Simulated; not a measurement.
## BiTeBr: the effect of functional

BiTeBr:

```
CELL_PARAMETERS angstrom
4.25138 0.00000 0.00000
-2.12569 3.68180 0.00000
0.00000 0.00000 6.71577
ATOMIC_POSITIONS crystal
Bi 0.00000 0.00000 0.00615
Te 0.33333 0.66667 0.26093
Br 0.66667 0.33333 0.73292
```

The cell is a database's computed one.

The cell isn't the ideal one: volume scaled by 0.96.

Alike in all runs:

| Quantity | Value |
| --- | --- |
| Program | unnamed code |
| Task | single point |
| Potentials or basis | all-electron LAPW, scalar-relativistic |
| Cutoff | 201 eV (chosen from the basis error) |
| Basis error allowed | 0.002 eV/atom |
| k mesh | 7 × 7 × 4 |
| Occupations | fermi-dirac, width 0.05 eV |
| Spin | no spin polarisation |

| functional | gap on the mesh (eV) | pressure (GPa) | largest force (eV/Å) |
| --- | --- | --- | --- |
| LDA | ? | ? | ? |
| PBEsol | 1.22 | 0.6 | 0.29 |
| r2SCAN | 1.58 | 2.0 | 0.34 |

Question: What does the run with functional LDA give?

Answer: gap on the mesh 1.15 eV; pressure -0.6 GPa; largest force 0.17 eV/Å.

Caveats: spin-orbit coupling is left out, which as a rule narrows the gap of such compounds by several tenths of an eV; an odd mesh through Γ misses points on the zone boundary, where band edges often lie; this functional lacks dispersion, which binds the layers, so the pressure and a relaxed spacing across them are unreliable (some runs).

Wall times with 3 atoms in the input: LDA single point, 24 s; r2SCAN single point, 29 s; PBEsol single point, 31 s. They ran on 2 threads of AMD EPYC 7R43 (Zen 3). Launch command: `dft run input.yaml --threads 2 --pin off --max-ram 6144MiB --backend cpu --events-out ev --progress --plain --runs-dir out`. The times give a sense of scale, and aren't a controlled comparison. The hosts were shared, and the program was a development build.
